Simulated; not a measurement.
# Random displacements in InGaAs$_{2}$

Method: DFT PBEsol, scalar-relativistic, plane waves, PAW. Settings: plane waves to 420 eV, k-mesh 12×12×8 (Γ-centred), Gaussian smearing 0.15 eV. No spin polarisation. Energies are free energies at this smearing, counted from the undisturbed cell; pressure is positive in compression.

Zero of the scan (as given, not relaxed at this level, and it needn't be the usual structure):

```yaml
crystal:
  lattice:
    - [4.22500, 0.00000, 0.00000]
    - [0.00000, 4.22500, 0.00000]
    - [0.00000, 0.00000, 5.96215]
  atoms:
    - { symbol: In, position: [0.00000, 0.00000, 0.50000] }
    - { symbol: Ga, position: [0.50000, 0.50000, 0.00000] }
    - { symbol: As, position: [0.50000, 0.00000, 0.76848] }
    - { symbol: As, position: [0.00000, 0.50000, 0.23153] }
```

The atoms are displaced (Å, in the unstrained cell):

| atom | ux | uy | uz |
| --- | --- | --- | --- |
| In1 | -0.105 | 0.067 | 0.012 |
| Ga2 | 0.034 | -0.121 | 0.216 |
| As3 | 0.153 | 0.206 | -0.097 |
| As4 | -0.081 | -0.152 | -0.130 |

Strain (Voigt, engineering shear): (-0.0042, 0.0057, 0.0097, 0.0193, 0.0270, -0.0043).

(1) What are the energy change, the stress and the forces?

Answers

(1) ΔE = 302.5 meV/atom; stress (xx, yy, zz, yz, xz, xy; compression positive) (5.36, -3.85, 1.29, -1.41, -3.45, -0.35) GPa.
```
atom Fx (eV/Å) Fy Fz
 In1       2.51  -0.88  -1.03
 Ga2      -1.06   0.60  -2.38
 As3      -2.83  -0.83   1.82
 As4       1.38   1.11   1.58
```

Cost: 1 run of about 4.2 core-minutes, on Intel Xeon Platinum 8259CL (Skylake/Cascade Lake) (shared hosts).